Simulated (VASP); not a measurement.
# CdTe (P6_3mc) in VASP: a series of runs

One crystal, CdTe, is run at these levels: r2SCAN, r2SCAN+rVV10; tasks: relaxation of cell and atoms.

Program: VASP 6.6.1. These are calculated values, not measurements. Logs are shortened: lines on timing, memory, paths and dates and some standing lists are left out, and cuts for length are marked.

## (1) Starting point

It takes space group P6_3mc (No. 186, hexagonal). The conventional cell has a = 4.633 Å, b = 4.633 Å, c = 7.602 Å, α = 90.00°, β = 90.00°, γ = 120.00°. Cd (site symmetry 3m) is surrounded by 4 Te at 2.84 to 2.85 Å. Around Te (site symmetry 3m) lie 4 Cd at 2.84 to 2.85 Å.

Measurements of this composition are mostly on another form, of space group No. 216.

## (2) Relaxation of cell and atoms, r2SCAN

INCAR

```
PREC     = Accurate       # precision mode
ENCUT    = 600            # plane-wave cutoff, eV
EDIFF    = 1E-7           # SCF threshold, eV
ISMEAR   = 0              # smearing method
SIGMA    = 0.02           # smearing width, eV
LREAL    = F              # projectors in reciprocal space
LASPH    = T              # aspherical terms in the spheres
NELM     = 80             # most SCF steps
ALGO     = Normal         # electronic algorithm
ISIF     = 3              # what is computed and relaxed
LWAVE    = F              # write WAVECAR
LCHARG   = F              # write CHGCAR
METAGGA  = R2SCAN         # meta-GGA
LMIXTAU  = T            
IBRION   = 2              # ionic algorithm
NSW      = 90             # ionic steps
EDIFFG   = -0.005         # ionic threshold
```

KPOINTS

```
Automatic mesh
0
Gamma
  9 9 4
```

POSCAR

```
CdTe
1.0
    4.6332671500      0.0000000000      0.0000000000
   -2.3166335800      4.0125270600      0.0000000000
    0.0000000000      0.0000000000      7.6024321800
Cd Te
2 2
Direct
    0.3333333300      0.6666666700      0.0003645600
    0.6666666700      0.3333333300      0.5003645600
    0.3333333300      0.6666666700      0.3746354400
    0.6666666700      0.3333333300      0.8746354400
```

Potentials or basis: VASP PAW PBE potentials, release 64 (Cd, Te).

Run with:

```console
$ cat potpaw_PBE.64/Cd/POTCAR potpaw_PBE.64/Te/POTCAR > POTCAR
$ mpirun -np 1 vasp_std > vasp.out
```

OUTCAR:

```text
PREC = Accurate
   ENCUT = 600
   EDIFF = 1E-7
   ISMEAR = 0
   LREAL = F
   LASPH = T
   NELM = 80
   ISIF = 3
   METAGGA = R2SCAN
   IBRION = 2
   NSW = 90
   EDIFFG = -0.005

 ion  position               nearest neighbor table
   1  0.333  0.667  0.000-   4 2.84   4 2.84   4 2.84   3 2.85
   2  0.667  0.333  0.500-   3 2.84   3 2.84   3 2.84   4 2.85
   3  0.333  0.667  0.375-   2 2.84   2 2.84   2 2.84   1 2.85
   4  0.667  0.333  0.875-   1 2.84   1 2.84   1 2.84   2 2.85

  LATTYP: Found a hexagonal cell.
 ALAT       =     4.6332671500
 C/A-ratio  =     1.6408361387

  Lattice vectors:

 A1 = (   4.6332671500,   0.0000000000,   0.0000000000)
 A2 = (  -2.3166335800,   4.0125270600,   0.0000000000)
 A3 = (   0.0000000000,   0.0000000000,   7.6024321800)

Analysis of symmetry for initial positions (statically):
=====================================================================
 Subroutine PRICEL returns:
 Original cell was already a primitive cell.

 Routine SETGRP: Setting up the symmetry group for a
 hexagonal supercell.

 Subroutine GETGRP returns: Found 12 space group operations
 (whereof  6 operations were pure point group operations)
 out of a pool of 24 trial point group operations.

The static configuration has the point symmetry C_3v.
 The point group associated with its full space group is C_6v.

Analysis of symmetry for dynamics (positions and initial velocities):
=====================================================================
 Subroutine PRICEL returns:
 Original cell was already a primitive cell.

 Routine SETGRP: Setting up the symmetry group for a
 hexagonal supercell.

 Subroutine GETGRP returns: Found 12 space group operations
 (whereof  6 operations were pure point group operations)
 out of a pool of 24 trial point group operations.

The dynamic configuration has the point symmetry C_3v.
 The point group associated with its full space group is C_6v.

 Subroutine INISYM returns: Found 12 space group operations
 (whereof  6 operations are pure point group operations),
 and found     1 'primitive' translations

----------------------------------------------------------------------------------------

                                     Primitive cell

  volume of cell :     141.3377

[... 87 lines left out ...]
   LNONCOLLINEAR =      F non collinear calculations
   LSORBIT =      F    spin-orbit coupling
   LASPH  =      T    aspherical Exc in radial PAW
   ENCUT  =  600.0 eV  44.10 Ry    6.64 a.u.   9.25  9.25 15.18*2*pi/ulx,y,z
   NELM   =     80;   NELMIN=  2; NELMDL= -5     # of ELM steps
   EDIFF  = 0.1E-06   stopping-criterion for ELM
   LREAL  =      F    real-space projection
   EDIFFG = -.5E-02   stopping-criterion for IOM
   NSW    =     90    number of steps for IOM
   IBRION =      2    ionic relax: 0-MD 1-quasi-New 2-CG
   NFREE  =      1    steps in history (QN), initial steepest desc. (CG)
   ISIF   =      3    stress and relaxation
   ISYM   =      2    0-nonsym 1-usesym 2-fastsym
   POTIM  = 0.5000    time-step for ionic-motion
   TEBEG  =    0.0;   TEEND  =   0.0 temperature during run
   PSTRESS=    0.0 pullay stress
   NELECT =      36.0000    total number of electrons
   NUPDOWN=      -1.0000    fix difference up-down
   EMIN   =  10.00;   EMAX   =-10.00  energy-range for DOS
   EFERMI =   0.00;   METHOD = LEGACY
   ISMEAR =     0;   SIGMA  =   0.02  broadening in eV -4-tet -1-fermi 0-gaus
   EFERMI_NEDOS =   21; number of points for ismear=-14 and -15
   IALGO  =     38    algorithm
   IMIX   =      4    mixing-type and parameters
     AMIX     =   0.40;   BMIX     =  1.00
     AMIX_MAG =   1.60;   BMIX_MAG =  1.00
  volume/ion in A,a.u.               =      35.33       238.45
  Fermi-wavevector in a.u.,A,eV,Ry     =   1.037743  1.961049 14.652250  1.076910
  Thomas-Fermi vector in A             =   2.172195
   LORBIT       =      0    0 simple, 1 ext, 2 COOP (PROOUT), +10 PAW based schemes
   METAGGA = R2SCAN    functional components
   LHFCALC =     F    Hartree Fock is set to
   AEXX    =    0.0000 exact exchange contribution
   IVDW    =     0    specifies the selected vdW correction
   LEPSILON=     F    determine dielectric tensor
   LRPA    =     F    only Hartree local field effects (RPA)
 conjugate gradient relaxation of ions
 non-spin polarized calculation
 Gauss-broadening in eV      SIGMA  =   0.02
  energy-cutoff  :      600.00
  volume of cell :      141.34
 maximum number of plane-waves:      4736
 NGX is ok and might be reduce to    40
   NGX = 19   NGY = 19   NGZ = 31

 number of electron      35.9999999 magnetization

 Free energy of the ion-electron system (eV)
  ---------------------------------------------------
  ext. energy  EPLUGINS =         0.00000000
  ---------------------------------------------------
  free energy    TOTEN  =       -93.28092418 eV

  energy without entropy =      -93.28092418  energy(sigma->0) =      -93.28092418

 E-fermi :   1.8960     XC(G=0):  -8.9236

 val. band max:        1.7827602077   @ k =   0.0000   0.0000   0.0000
 cond. band min:       2.9787013229   @ k =   0.0000   0.0000   0.0000
 fundamental gap:      1.1959411151
 Fermi energy:         1.8960335282

 k-point     1 :       0.0000    0.0000    0.0000
  band No.  band energies     occupation
      1      -9.5495      2.00000
      2      -9.1748      2.00000
      3      -6.6744      2.00000
      4      -6.6686      2.00000
      5      -6.6686      2.00000
      6      -6.6225      2.00000
[... 589 lines left out ...]
     21       5.9197      0.00000
     22       7.9006      0.00000

 [... further k-points ...]
[... 5 lines left out ...]
  --------------------------------------------------------------------------------------
  -------------------------------------------------------------------------------------
  Total        0.0017728      0.0017728     -0.0092611     -0.0000000     -0.0000000      0.0000000
  in kB        0.0200964      0.0200964     -0.1049818     -0.0000000     -0.0000000      0.0000000
  external PRESSURE =      -0.0215963 kB  Pullay stress =       0.0000000 kB

 VOLUME and BASIS-vectors are now :
 -----------------------------------------------------------------------------
  energy-cutoff  :      600.00
  volume of cell :      141.34
      direct lattice vectors                 reciprocal lattice vectors
     4.633267150  0.000000000  0.000000000     0.215830421  0.124609752  0.000000000
    -2.316633580  4.012527060  0.000000000     0.000000000  0.249219503  0.000000000
     0.000000000  0.000000000  7.602432180     0.000000000  0.000000000  0.131536852

 POSITION                                       TOTAL-FORCE (eV/Angst)
 -----------------------------------------------------------------------------------
     -0.00000      2.67502      0.00277         0.000000     -0.000000     -0.000455
      2.31663      1.33751      3.80399        -0.000000      0.000000     -0.000455
     -0.00000      2.67502      2.84814         0.000000      0.000000      0.000455
      2.31663      1.33751      6.64936        -0.000000     -0.000000      0.000455
 -----------------------------------------------------------------------------------
    total drift:                               -0.000013      0.000007     -0.000714

  FREE ENERGIE OF THE ION-ELECTRON SYSTEM (eV)
  ---------------------------------------------------
  free  energy   TOTEN  =       -93.2809241845 eV

  energy  without entropy=      -93.2809241845  energy(sigma->0) =      -93.28092418

 reached required accuracy - stopping structural energy minimisation
```

OSZICAR:

```text
N       E                     dE             d eps       ncg     rms          rms(c)
DAV:   1     0.160363538743E+03    0.16036E+03   -0.17919E+04  1584   0.163E+03
[... 22 lines left out ...]
DAV:  24    -0.932807573098E+02    0.68441E-04   -0.10596E-05  1704   0.226E-02    0.232E-02
DAV:  25    -0.932808623665E+02   -0.10506E-03   -0.64011E-05  1614   0.507E-02    0.190E-02
DAV:  26    -0.932809250375E+02   -0.62671E-04   -0.41972E-05  1698   0.421E-02    0.169E-02
DAV:  27    -0.932809235478E+02    0.14897E-05   -0.35940E-06  1638   0.150E-02    0.120E-02
DAV:  28    -0.932809233100E+02    0.23780E-06   -0.33109E-06  1626   0.137E-02    0.457E-03
DAV:  29    -0.932809242323E+02   -0.92230E-06   -0.23715E-06  1632   0.963E-03    0.157E-03
DAV:  30    -0.932809241845E+02    0.47814E-07   -0.32898E-07  1624   0.333E-03
   1 F= -.93280924E+02 E0= -.93280924E+02  d E =-.932809E+02
```

Wall time 8.7 min (1 thread of Intel Xeon Platinum 8559C (Emerald Rapids), shared host); peak memory 0.42 GiB.

What came out:

```
Free energy             : -93.2809 eV
Pressure after relaxing : 0.0 GPa
Band gap on the k mesh  : 1.20 eV, direct
```

Final structure:
```cif
data_structure
_symmetry_space_group_name_H-M 'P 1'
_symmetry_Int_Tables_number 1
_cell_length_a 4.6333
_cell_length_b 4.6333
_cell_length_c 7.6024
_cell_angle_alpha 90.000
_cell_angle_beta 90.000
_cell_angle_gamma 120.000
_cell_volume 141.34
loop_
_atom_site_label
_atom_site_type_symbol
_atom_site_fract_x
_atom_site_fract_y
_atom_site_fract_z
_atom_site_occupancy
Cd1 Cd 0.33333 0.66667 0.00036 1
Cd2 Cd 0.66667 0.33333 0.50036 1
Te1 Te 0.33333 0.66667 0.37464 1
Te2 Te 0.66667 0.33333 0.87464 1
```

Levels at points of the mesh, in eV from the valence-band top:
```tsv
k point	band 16	band 17	band 18	band 19	band 20	band 21
(0.00, 0.00, 0.00)	-0.07	0.00	0.00	1.20	2.03	4.97
(0.00, 0.00, 0.50)	-0.40	-0.40	-0.40	2.41	2.41	5.42
```

Caveat: the relaxation stopped at its first step, so nothing moved; the PAW data sets were made with another functional, which shifts forces and pressure a little; spin-orbit coupling is left out, which moves the levels of the heavy elements.

## (3) Relaxation of cell and atoms, r2SCAN+rVV10

INCAR, as its differences from that of step 2:

```diff
@@ -14,2 +14,6 @@
 LMIXTAU  = T            
+LUSE_VDW = T            
+IVDW_NL  = 2            
+BPARAM   = 11.95        
+CPARAM   = 0.0093       
 IBRION   = 2              # ionic algorithm
```

KPOINTS is that of step 2.

POSCAR is that of step 2.

Potentials or basis: VASP PAW PBE potentials, release 64 (Cd, Te).

Run with:

```console
$ cat potpaw_PBE.64/Cd/POTCAR potpaw_PBE.64/Te/POTCAR > POTCAR
$ mpirun -np 1 vasp_std > vasp.out
```

Run time: 24 min. Hardware: 1 thread of Intel Xeon Platinum 8559C (Emerald Rapids), shared host; peak memory 0.78 GiB.

The run converged. Its results:

* Free energy: -92.0009 eV
* Relaxed volume: 34.79 Å³/atom
* Relaxed cell: a = 4.609 Å, b = 4.609 Å, c = 7.563 Å, α = 90.00°, β = 90.00°, γ = 120.00°
* Space group after relaxing (to 0.05 Å): P6_3mc (No. 186)
* Energy gained by relaxing: 1.1 meV/atom
* Ionic steps: 3
* Pressure after relaxing: 0.0 GPa
* Largest force after relaxing: 0.003 eV/Å
* Band gap on the k mesh: 1.21 eV, direct

Forces in eV/Å, atoms in the order of the input:
```
Cd   0.000  0.000  0.003
Cd   0.000  0.000  0.003
Te   0.000  0.000 -0.003
Te   0.000  0.000 -0.003
```

The path:
| step | energy change (eV) | largest force (eV/Å) | pressure (GPa) | volume (Å³) |
| --- | --- | --- | --- | --- |
| 1 | 0.0000 | 0.0008 | -0.63 | 141.34 |
| 2 | -0.0039 | 0.0038 | 0.20 | 138.52 |
| 3 | -0.0043 | 0.0031 | 0.00 | 139.16 |

Final structure:
```yaml
crystal:
  lattice:
    - [4.60941, 0.00000, 0.00000]
    - [-2.30470, 3.99187, 0.00000]
    - [0.00000, 0.00000, 7.56321]
  atoms:
    - { symbol: Cd, position: [0.33333, 0.66667, 0.00037] }
    - { symbol: Cd, position: [0.66667, 0.33333, 0.50037] }
    - { symbol: Te, position: [0.33333, 0.66667, 0.37463] }
    - { symbol: Te, position: [0.66667, 0.33333, 0.87463] }
```

Levels at points of the mesh, in eV from the valence-band top:
| k point | band 14 | band 15 | band 16 | band 17 | band 18 | band 19 | band 20 | band 21 | band 22 |
| --- | --- | --- | --- | --- | --- | --- | --- | --- | --- |
| (0.00, 0.00, 0.00) | -0.78 | -0.78 | -0.07 | 0.00 | 0.00 | 1.21 | 2.01 | 4.93 | 4.93 |
| (0.00, 0.00, 0.50) | -2.71 | -0.42 | -0.42 | -0.42 | -0.42 | 2.41 | 2.41 | 5.38 | 5.38 |

Caveat: the PAW data sets were made with another functional, which shifts forces and pressure a little; spin-orbit coupling is left out, which moves the levels of the heavy elements. r2SCAN opens gaps a little over a GGA but as a rule still falls short of measured ones.
